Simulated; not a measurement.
# MgZnO2 (P3m1): equation of state

Aim: energy against volume of MgZnO2 in PBE, for its equilibrium volume and stiffness.

Program: an electronic-structure code. These are calculated values, not measurements. Logs are shortened: lines on timing, memory, paths and dates and some standing lists are left out, and cuts for length are marked.

## 1. Starting point

Symmetry: P3m1, No. 156, trigonal system. Conventional cell: a = 3.306 Å, b = 3.306 Å, c = 5.209 Å, α = 90.00°, β = 90.00°, γ = 120.00°. Zn (site symmetry 3m) has 4 O at 2.01 Å as nearest neighbours. Mg (site symmetry 3m) has 4 O at 1.99 to 2.01 Å as nearest neighbours. Around O (site symmetry 3m) lie 3 Mg at 1.99 Å and 1 Zn at 2.01 Å. O (site symmetry 3m) is surrounded by 3 Zn at 2.01 Å and 1 Mg at 2.01 Å.

The cell comes from a database or a generator and needn't be the stable form of this composition.

## 2. Single point, PBE, 11.58 Å³/atom (volume scaled by 0.94)

Contents of input.yaml:

```yaml
crystal:
  lattice:
    - [3.2382189873, 0.0, 0.0]
    - [-1.6191094936, 2.804379906, 0.0]
    - [0.0, 0.0, 5.1027619989]
  atoms:
    - { symbol: Zn, position: [0.6666666667, 0.3333333333, 0.003184] }
    - { symbol: Mg, position: [0.3333333333, 0.6666666667, 0.49674] }
    - { symbol: O, position: [0.6666666667, 0.3333333333, 0.389344] }
    - { symbol: O, position: [0.3333333333, 0.6666666667, 0.882732] }
hamiltonian:
  xc: pbe
  pseudopotentials: { kind: paw }
kpoints:
  mp_grid: { grid: [9, 9, 5] }
scf:
  occupations: { method: fermi_dirac, width: 0.05 }
output:
  forces: true
  stress: true
  eigenvalues: true
  write_density: true
  write_potential: true
  elf: true
  volumetric_format: npy
```

Potentials or basis: built-in PAW.

Command:

```console
dft run input.yaml --threads 2 --pin off --max-ram 5120MiB --backend cpu --events-out ev --progress --plain --runs-dir out
```

What it wrote:

```text
Warning: RAYON_NUM_THREADS=2 ignored (pool sized by the plan → 2); use --threads N
Engine: dft, x86_64-unknown-linux-gnu
Pseudopotentials: kind: paw
Pseudopotential: Zn, paw, valence charge 12, recommended cutoff 420 eV (normal), Zn.paw
Pseudopotential: Mg, paw, valence charge 10, recommended cutoff 420 eV (normal), Mg.paw
Pseudopotential: O, paw, valence charge 6, recommended cutoff 420 eV (normal), O.paw
Functional definition: PBE
  parameter kappa = 0.804
  parameter beta = 0.06672455060314922
  exchange = pbe_x(kappa = kappa, mu = beta*pi^2/3)
  correlation = pbe_c(beta = beta)
Crystal: 4 atoms, lattice volume = 46.339 Å³
Basis set: ecut = 420 eV, 929 PW (Γ), exchange–correlation on 48×48×72 points (8 copies of the dense FFT grid, shifted against one another)
Bands: 21, of which v1, the nominal top of the filled ones, is band 17 counted from 1 (16 counted from 0)
Symmetry: 6 space group operations
Space group: P3m1 (ITA 156), of the structure as read, at distance tolerance 3.6e-5 Å
k-points: 50 of 405 (time reversal used)
Non-local potential: Zn, projectors of the file, l = 0: 2, l = 1: 2, l = 2: 3, l = 3: 1
Non-local potential: Mg, projectors of the file, l = 0: 3, l = 1: 2, l = 2: 1
Non-local potential: O, projectors of the file, l = 0: 2, l = 1: 2, l = 2: 1
PAW form: soft (Blöchl's): semilocal exchange-correlation on the pseudo side does not see the compensation charge
PAW one-centre angular grid: Zn, 590 points (default); XC on 64 Gauss nodes
PAW one-centre angular grid: Mg, 110 points (default); XC on 64 Gauss nodes
PAW one-centre angular grid: O, 110 points (default); XC on 64 Gauss nodes
Initial density: superposition of atomic densities (neutral atoms: chi_scale 0, normalization atom), corrected by the library's trained network
Initial wavefunctions: pseudopotential atomic-orbital guess
Functional: x = pbe(κ = 0.804, μ = 0.2195149727645171), c = pbe(β = 0.06672455060314922)
SCF iter   1: F=—  HF=-6380.812792 eV  |F-HF|=—  |Δ(HF+E_count)|=         —  Δρ=1.24e-3  dr2=6.01e-4  ethr=1.77e-3  ⟨swp⟩=5.9  Hψ=5065  notcnv=0
preconditioner: auto → Resta (q_TF=auto, 2.591 Å⁻¹)  ε∞=5.3  [insulator: Δε(μ)=1.875 eV  Ē_g=13.470 eV  σ=0.050 eV  W_gap=1.00  n_scr=22 (ndim 8)  ℏωp=27.8 eV  f_vac=0.035  D(μ)=0.00/eV (n_scr^D=0)  ε∞_Penn≈5.3]
SCF iter   2: F=—  HF=-6380.812588 eV  |F-HF|=—  |Δ(HF+E_count)|=   2.05e-4  Δρ=5.78e-4  dr2=8.33e-5  ethr=1.77e-6  ⟨swp⟩=2.1  Hψ=2261  notcnv=0
SCF iter   3: F=—  HF=-6380.812690 eV  |F-HF|=—  |Δ(HF+E_count)|=   1.02e-4  Δρ=3.05e-4  dr2=3.53e-5  ethr=2.45e-7  ⟨swp⟩=2.0  Hψ=1713  notcnv=0
SCF iter   4: F=—  HF=-6380.812716 eV  |F-HF|=—  |Δ(HF+E_count)|=   2.61e-5  Δρ=1.20e-4  dr2=4.07e-6  ethr=1.04e-7  ⟨swp⟩=2.0  Hψ=1839  notcnv=0
SCF iter   5: F=—  HF=-6380.812715 eV  |F-HF|=—  |Δ(HF+E_count)|=   9.33e-7  Δρ=4.35e-5  dr2=8.55e-7  ethr=1.20e-8  ⟨swp⟩=2.0  Hψ=1600  notcnv=0
SCF iter   6: F=—  HF=-6380.812715 eV  |F-HF|=—  |Δ(HF+E_count)|=   8.72e-8  Δρ=3.16e-5  dr2=4.26e-7  ethr=2.52e-9  ⟨swp⟩=2.0  Hψ=1900  notcnv=0
SCF iter   7: F=-6380.812715 eV  HF=-6380.812715 eV  |F-HF|=1.46e-8  |Δ(HF+E_count)|=   8.06e-8  Δρ=8.69e-6  dr2=3.15e-8  ethr=2.94e-10  ⟨swp⟩=6.2  Hψ=7074  notcnv=0
SCF 1 converged in 7 iterations: F = -6380.812715 eV  dr2 = 3.15e-8
SCF converged after 7 iterations
Free energy (F): -6380.812715 eV
Harris-Foulkes:  -6380.812715 eV  (|F-HF|=1.46e-8)
Internal energy: -6380.812715 eV  (E = F + TS)
E sigma→0 (E₀):  -6380.812715 eV
Fermi energy:    7.628970 eV
--- Per-component energies (eV) ---
  E_band       = -293.646357
  E_kinetic    = 561.723231
  E_local      = -3850.557442  (includes V_loc(G=0)·N_el)
  E_nonlocal   = 810.706257
  E_hartree    = 1482.643707
  E_xc         = -315.138552
  E_vxc        = -279.633210  (∫ρ·V_xc dr)
  E_paw        = -2439.874517  (= ΣΔE_a)
  E_vpaw       = -501.183510  (= ΣTr[D̂ρ^β])
  E_aug_tail   = 0.004568  (compensation charges beyond the density's cutoff)
  E_ewald      = -2630.319968
  E_smearing   = -0.000000  (= −TS)
  E_closure    = -0.000000  (closes the sum)
  Σ components = -6380.812715   (vs F -6380.812715, Δ=0.00e0)
--- Forces (eV/Å), atoms counted from 1 ---
  atom   1  Zn     0.00000000     0.00000000     0.00180030
  atom   2  Mg    -0.00000000    -0.00000000    -0.01443039
  atom   3  O      0.00000000     0.00000000     0.05937033
  atom   4  O      0.00000000     0.00000000    -0.04674734
  max |Σ_I F_I| component: 7.10e-6 eV/Å
--- Stress (GPa, compression-positive) ---
        7.908728       0.000000      -0.000000
        0.000000       7.908728      -0.000000
       -0.000000      -0.000000       7.361880
  P = ⅓ Tr σ = 7.7264 GPa (77.264 kbar)
--- Band table (eV; the first three rows and the last of 50) ---
  k-point 0: bands = ["-65.8739", "-32.6514", "-32.6176", "-32.6176", "-10.9056", "-10.0238", "1.3435", "1.3435", "1.6584", "2.1998", "2.4523", "2.4523", "5.2446", "5.2446", "6.3902", "6.6411", "6.6411", "8.5101", "13.5938", "15.7305", "20.1589"]
  k-point 1: bands = ["-65.8739", "-32.6514", "-32.6176", "-32.6176", "-10.8431", "-10.0948", "1.3427", "1.3427", "1.4704", "2.4451", "2.4451", "2.5004", "5.2742", "5.2742", "5.9315", "6.6241", "6.6241", "9.1704", "13.0833", "16.2460", "20.0510"]
  k-point 2: bands = ["-65.8739", "-32.6515", "-32.6176", "-32.6176", "-10.7042", "-10.2474", "1.3033", "1.3409", "1.3409", "2.4336", "2.4336", "2.8841", "5.3229", "5.3229", "5.3595", "6.5939", "6.5939", "10.3278", "12.0793", "17.4201", "19.0685"]
  k-point 49: bands = ["-65.8716", "-32.6468", "-32.6461", "-32.6363", "-10.1381", "-9.7809", "1.4898", "1.7243", "1.8763", "2.2331", "2.4165", "2.7871", "3.3246", "3.9812", "4.5526", "5.3526", "5.7030", "14.5319", "14.9691", "15.1855", "15.6649"]
```

rho_z.tsv:

```text
# z_ang	rho[e/angstrom^3]
# format = dft-planar-average/11
# lattice	3.238218987	-0.000000000	0.000000000
# lattice	-1.619109494	2.804379906	0.000000000
# lattice	0.000000000	0.000000000	5.102761999
# sites	4
# site	30	1.619109494	0.934793302	0.016247194
# site	12	0.000000000	1.869586604	2.534745995
# site	8	1.619109494	0.934793302	1.986729768
# site	8	0.000000000	1.869586604	4.504371305
0.000000	1.965608e0
0.141743	1.651174e0
0.283487	1.036305e0
0.425230	5.515706e-1
0.566974	3.026373e-1
0.708717	1.923929e-1
[... 28 lines left out ...]
4.819275	1.361077e0
4.961019	1.756455e0
```

It took 1.6 s on 2 threads of Intel Xeon 6975P-C (Granite Rapids), shared host; peak memory 0.42 GiB.

Results:

```yaml
Free_energy: -6380.8127 eV
Pressure: 7.7 GPa
Largest_force: 0.059 eV/Å
Band_gap_on_the_k_mesh: 1.87 eV, direct
```

Caveat: odd divisions of the mesh miss points on the zone boundary, where band edges often lie, so the gap on the mesh can be too wide; the pressure holds a Pulay correction of +0.6 GPa for the finite cutoff.

## 3. Single point, PBE, 11.83 Å³/atom (volume scaled by 0.96)

input.yaml: that of step 2 with these lines changed.

```diff
@@ -2,5 +2,5 @@
   lattice:
-    - [3.2382189873, 0.0, 0.0]
-    - [-1.6191094936, 2.804379906, 0.0]
-    - [0.0, 0.0, 5.1027619989]
+    - [3.2610240978, 0.0, 0.0]
+    - [-1.6305120488, 2.824129711, 0.0]
+    - [0.0, 0.0, 5.1386981266]
   atoms:
@@ -21,5 +21 @@
   eigenvalues: true
-  write_density: true
-  write_potential: true
-  elf: true
-  volumetric_format: npy
```

Potentials or basis: built-in PAW.

Command:

```console
dft run input.yaml --threads 2 --pin off --max-ram 5120MiB --backend cpu --events-out ev --progress --plain --runs-dir out
```

Run time: 1.2 s. Hardware: 2 threads of Intel Xeon 6975P-C (Granite Rapids), shared host; peak memory 0.42 GiB.

Results (log left out):

```
Free energy            : -6380.8504 eV
Pressure               : 4.6 GPa
Largest force          : 0.032 eV/Å
Band gap on the k mesh : 1.82 eV, direct
```

Caveat: odd divisions of the mesh miss points on the zone boundary, where band edges often lie, so the gap on the mesh can be too wide; the pressure holds a Pulay correction of +0.6 GPa for the finite cutoff.

## 4. Single point, PBE, 12.08 Å³/atom (volume scaled by 0.98)

input.yaml: that of step 3 with these lines changed.

```diff
@@ -2,5 +2,5 @@
   lattice:
-    - [3.2610240978, 0.0, 0.0]
-    - [-1.6305120488, 2.824129711, 0.0]
-    - [0.0, 0.0, 5.1386981266]
+    - [3.2835146298, 0.0, 0.0]
+    - [-1.6417573149, 2.8436070831, 0.0]
+    - [0.0, 0.0, 5.1741385439]
   atoms:
```

Command:

```console
dft run input.yaml --threads 2 --pin off --max-ram 5120MiB --backend cpu --events-out ev --progress --plain --runs-dir out
```

Run time: 1.2 s. Hardware: 2 threads of Intel Xeon 6975P-C (Granite Rapids), shared host; peak memory 0.42 GiB.

It converged, with:

| Property | Result |
| --- | --- |
| Free energy | -6380.8702 eV |
| Pressure | 1.8 GPa |
| Largest force | 0.023 eV/Å |
| Band gap on the k mesh | 1.77 eV, direct |

Caveat: odd divisions of the mesh miss points on the zone boundary, where band edges often lie, so the gap on the mesh can be too wide; the pressure holds a Pulay correction of +0.6 GPa for the finite cutoff.

## 5. Single point, PBE, 12.32 Å³/atom

input.yaml: that of step 4 with these lines changed.

```diff
@@ -2,5 +2,5 @@
   lattice:
-    - [3.2835146298, 0.0, 0.0]
-    - [-1.6417573149, 2.8436070831, 0.0]
-    - [0.0, 0.0, 5.1741385439]
+    - [3.3057012125, 0.0, 0.0]
+    - [-1.6528506062, 2.8628212273, 0.0]
+    - [0.0, 0.0, 5.2091]
   atoms:
@@ -21 +21,5 @@
   eigenvalues: true
+  write_density: true
+  write_potential: true
+  elf: true
+  volumetric_format: npy
```

Command:

```console
dft run input.yaml --threads 2 --pin off --max-ram 5120MiB --backend cpu --events-out ev --progress --plain --runs-dir out
```

It took 1.8 s on 2 threads of Intel Xeon 6975P-C (Granite Rapids), shared host; peak memory 0.43 GiB.

It converged, with:

```yaml
Free_energy: -6380.8736 eV
Pressure: -0.7 GPa
Largest_force: 0.033 eV/Å
Band_gap_on_the_k_mesh: 1.72 eV, direct
```

Caveat: odd divisions of the mesh miss points on the zone boundary, where band edges often lie, so the gap on the mesh can be too wide; the pressure holds a Pulay correction of +0.6 GPa for the finite cutoff.

## 6. Single point, PBE, 12.57 Å³/atom (volume scaled by 1.02)

input.yaml: that of step 5 with these lines changed.

```diff
@@ -2,5 +2,5 @@
   lattice:
-    - [3.3057012125, 0.0, 0.0]
-    - [-1.6528506062, 2.8628212273, 0.0]
-    - [0.0, 0.0, 5.2091]
+    - [3.3275939115, 0.0, 0.0]
+    - [-1.6637969557, 2.8817808608, 0.0]
+    - [0.0, 0.0, 5.2435983564]
   atoms:
@@ -21,5 +21 @@
   eigenvalues: true
-  write_density: true
-  write_potential: true
-  elf: true
-  volumetric_format: npy
```

Potentials or basis: built-in PAW.

Command:

```console
dft run input.yaml --threads 2 --pin off --max-ram 5120MiB --backend cpu --events-out ev --progress --plain --runs-dir out
```

Wall time 1.4 s (2 threads of Intel Xeon 6975P-C (Granite Rapids), shared host); peak memory 0.4 GiB.

Results (log left out):

- Free energy: -6380.8624 eV
- Pressure: -2.9 GPa
- Largest force: 0.042 eV/Å
- Band gap on the k mesh: 1.68 eV, direct

Caveat: odd divisions of the mesh miss points on the zone boundary, where band edges often lie, so the gap on the mesh can be too wide; the pressure holds a Pulay correction of +0.6 GPa for the finite cutoff.

## 7. Single point, PBE, 12.82 Å³/atom (volume scaled by 1.04)

input.yaml: that of step 6 with these lines changed.

```diff
@@ -2,5 +2,5 @@
   lattice:
-    - [3.3275939115, 0.0, 0.0]
-    - [-1.6637969557, 2.8817808608, 0.0]
-    - [0.0, 0.0, 5.2435983564]
+    - [3.3492022697, 0.0, 0.0]
+    - [-1.6746011348, 2.9004942479, 0.0]
+    - [0.0, 0.0, 5.2776486504]
   atoms:
```

Command:

```console
dft run input.yaml --threads 2 --pin off --max-ram 5120MiB --backend cpu --events-out ev --progress --plain --runs-dir out
```

Wall time 1.4 s (2 threads of Intel Xeon 6975P-C (Granite Rapids), shared host); peak memory 0.43 GiB.

The run converged. Its results:

```
Free energy            : -6380.8379 eV
Pressure               : -5.0 GPa
Largest force          : 0.062 eV/Å
Band gap on the k mesh : 1.63 eV, direct
```

Caveat: odd divisions of the mesh miss points on the zone boundary, where band edges often lie, so the gap on the mesh can be too wide; the pressure holds a Pulay correction of +0.5 GPa for the finite cutoff.

## 8. Single point, PBE, 13.06 Å³/atom (volume scaled by 1.06)

input.yaml: that of step 7 with these lines changed.

```diff
@@ -2,5 +2,5 @@
   lattice:
-    - [3.3492022697, 0.0, 0.0]
-    - [-1.6746011348, 2.9004942479, 0.0]
-    - [0.0, 0.0, 5.2776486504]
+    - [3.3705353434, 0.0, 0.0]
+    - [-1.6852676716, 2.9189692317, 0.0]
+    - [0.0, 0.0, 5.3112651533]
   atoms:
```

Command:

```console
dft run input.yaml --threads 2 --pin off --max-ram 5120MiB --backend cpu --events-out ev --progress --plain --runs-dir out
```

It took 1.4 s on 2 threads of Intel Xeon 6975P-C (Granite Rapids), shared host; peak memory 0.43 GiB.

Results (log left out):

```yaml
Free_energy: -6380.8015 eV
Pressure: -6.8 GPa
Largest_force: 0.079 eV/Å
Band_gap_on_the_k_mesh: 1.58 eV, direct
```

Caveat: odd divisions of the mesh miss points on the zone boundary, where band edges often lie, so the gap on the mesh can be too wide; the pressure holds a Pulay correction of +0.5 GPa for the finite cutoff.

## 9. Equation of state, PBE

Potentials or basis: built-in PAW.

No new run: the results of the series are fitted here.

What came out:

| Item | Value |
| --- | --- |
| Equilibrium volume | 12.26 Å³/atom |
| Bulk modulus at fixed shape and positions | 122 GPa |
| Pressure derivative of the bulk modulus | 4.1 |

Energy against volume, from the lowest point:
| volume (Å³/atom) | energy (meV/atom) |
| --- | --- |
| 11.585 | 15.21 |
| 11.831 | 5.80 |
| 12.078 | 0.84 |
| 12.324 | 0.00 |
| 12.571 | 2.80 |
| 12.817 | 8.93 |
| 13.064 | 18.02 |

Caveat: the cell was scaled at fixed shape and fractional positions, which overstates the stiffness of a crystal with free parameters, most of all of layers and chains.
